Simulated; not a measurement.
ZrAg: computed DOS

```cif
data_structure
_symmetry_space_group_name_H-M 'P4/nmm:1'
_symmetry_Int_Tables_number 129
_cell_length_a 3.4825
_cell_length_b 3.4825
_cell_length_c 6.6014
_cell_angle_alpha 90.000
_cell_angle_beta 90.000
_cell_angle_gamma 90.000
_cell_volume 80.06
loop_
_atom_site_label
_atom_site_type_symbol
_atom_site_symmetry_multiplicity
_atom_site_Wyckoff_symbol
_atom_site_fract_x
_atom_site_fract_y
_atom_site_fract_z
_atom_site_occupancy
Zr1 Zr 2 c 0.50000 0.00000 0.14388 1
Ag1 Ag 2 c 0.50000 0.00000 0.61359 1
```

The runs use the primitive cell with vectors (3.483, 0.000, 0.000), (0.000, 3.483, 0.000), (0.000, 0.000, 6.601) Å, to which the k mesh refers.

It takes space group P4/nmm (No. 129, tetragonal). The conventional cell has a = 3.483 Å, b = 3.483 Å, c = 6.601 Å, α = 90.00°, β = 90.00°, γ = 90.00°. Around Zr (site symmetry 4mm) lie 5 Ag at 2.94 to 3.10 Å and 4 Zr at 3.11 Å. Ag (site symmetry 4mm) has 4 Ag at 2.88 Å and 5 Zr at 2.94 to 3.10 Å as nearest neighbours.

Structure from Materials Project entry mp-11239 (possibly hypothetical), not relaxed further.

These are results of DFT, LDA, all-electron LAPW, scalar-relativistic, not measurements.

Settings: a Γ-centred 11×11×6 k mesh, Fermi–Dirac smearing of 0.05 eV, basis error target 0.5 meV/atom, no spin polarisation.

States per eV and cell, averaged over 0.6 eV, from -5.8 to 3.6 eV, with energies (bin centres) from the Fermi level; empty bins are left out. The partial columns, the largest 4 alone, are projections on Löwdin-orthogonalised atomic shells (those that the program's projection atoms carry: the occupied ones and, for some elements, an empty d or f shell; other empty shells have no column), summed over atoms of an element. Weights on diffuse s and p shells depend on that basis and aren't pure angular character.

| E (eV) | total | Ag 4d | Zr 4d | Zr 5s | Ag 5s |
| --- | --- | --- | --- | --- | --- |
| -5.6 | 10.81 | 9.78 | 0.39 | 0.17 | 0.40 |
| -5.0 | 8.13 | 7.07 | 0.46 | 0.29 | 0.25 |
| -4.4 | 11.32 | 10.56 | 0.32 | 0.26 | 0.13 |
| -3.8 | 1.19 | 0.68 | 0.12 | 0.17 | 0.21 |
| -3.2 | 1.24 | 0.33 | 0.27 | 0.29 | 0.32 |
| -2.6 | 1.55 | 0.22 | 0.62 | 0.36 | 0.30 |
| -2.0 | 1.86 | 0.21 | 1.03 | 0.21 | 0.34 |
| -1.4 | 4.29 | 0.30 | 3.02 | 0.47 | 0.28 |
| -0.8 | 3.38 | 0.14 | 2.65 | 0.17 | 0.23 |
| -0.2 | 2.43 | 0.07 | 1.65 | 0.12 | 0.17 |
| 0.4 | 2.10 | 0.07 | 1.55 | 0.09 | 0.08 |
| 1.0 | 5.04 | 0.23 | 4.44 | 0.09 | 0.08 |
| 1.6 | 4.71 | 0.24 | 3.74 | 0.19 | 0.17 |
| 2.2 | 3.95 | 0.16 | 2.92 | 0.30 | 0.13 |
| 2.8 | 1.12 | 0.02 | 0.84 | 0.08 | 0.02 |
| 3.4 | 2.44 | 0.04 | 2.04 | 0.11 | 0.07 |

Problem. Which of the resolved shells contributes most within 0.3 eV of the Fermi level?

Solution. Zr 4d, with 67 % of all states there; Ag 5s follows with 6 %.

Problem. Where is the centre of the filled Ag 4d states between -14 eV and the top of the filled states?

Solution. -4.96 eV from the Fermi level.

Cost: the run behind this (4 atoms in its input) took 3.1 min of wall time on one thread of Arm Neoverse V2. Launch command: `dft run input.yaml --threads 1 --pin off --max-ram 4096MiB --backend cpu --events-out ev --progress --plain --runs-dir out`. The host was shared with other jobs. The program was a development build.
